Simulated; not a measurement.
LiPH2O4 — O-17 NMR of the central transition

Cell: a Materials Project structure (computed, not necessarily an observed phase), atoms as given.

Space group Pna2_1 (No. 33); a = 6.3938, b = 7.7020, c = 6.9261 Å.

| site | Wyckoff | site symmetry | x | y | z |
| --- | --- | --- | --- | --- | --- |
| Li | 4a | 1 | 0.0131 | 0.2728 | 0.5045 |
| H5 | 4a | 1 | 0.0377 | 0.8600 | 0.3910 |
| H9 | 4a | 1 | 0.9884 | 0.3877 | 0.0646 |
| P | 4a | 1 | 0.1987 | 0.9289 | 0.6781 |
| O17 | 4a | 1 | 0.7273 | 0.6844 | 0.8544 |
| O18 | 4a | 1 | 0.0769 | 0.4918 | 0.0991 |
| O19 | 4a | 1 | 0.9313 | 0.9074 | 0.2009 |
| O25 | 4a | 1 | 0.6059 | 0.6938 | 0.5129 |

One atom of each set is listed.

Level of theory: DFT, PBE, plane waves and PAW, scalar-relativistic, 420 eV cutoff, Γ-centred 3×3×3 k-points, Fermi–Dirac smearing 0.02 eV.

O-17 has I = 5/2 and Q = -25.58 mb (Pyykkö 2018); at 14.1 T its Larmor frequency is ν₀ = 81.4 MHz. Only the quadrupole interaction is simulated: positions count from each site's isotropic chemical shift, and shift anisotropy, dipolar and J coupling are left out.

(1) Simulate the second-order pattern (static powder, Gaussian broadening 2 kHz) of site O18 (1 H at 1.01 Å, 1 P at 1.61 Å, 1 Li at 2.01 Å; also 1 Li at 3.30 Å).

## Answers

(1) The calculation gives C_Q = 7.05 MHz and η = 0.97, so ν_Q = 1.06 MHz and the centre of gravity lies at -59.0 ppm (-4.81 kHz).

```csv
offset (kHz),height
-26.38,0
-25.33,2
-24.29,9
-23.24,19
-22.20,24
-21.15,25
-20.11,26
-19.06,27
-18.02,27
-16.97,28
-15.93,29
-14.88,30
-13.84,31
-12.80,33
-11.75,34
-10.71,36
-9.66,37
-8.62,40
-7.57,42
-6.53,45
-5.48,48
-4.44,53
-3.39,59
-2.35,69
-1.30,85
-0.26,100
0.79,96
1.83,77
2.88,55
3.92,36
4.97,29
6.01,27
7.06,25
8.10,24
9.14,23
10.19,21
11.23,17
12.28,8
13.32,1
14.37,0
```

Time and hardware: the run behind this (32 atoms in its input) took 55 s (wall time) on one thread of Arm Neoverse V1. Launch command: `dft run input.yaml --threads 1 --pin off --max-ram 2560MiB --backend cpu --events-out ev --progress --plain --runs-dir out`. The host was shared, so the time is rough. The program was a development build.
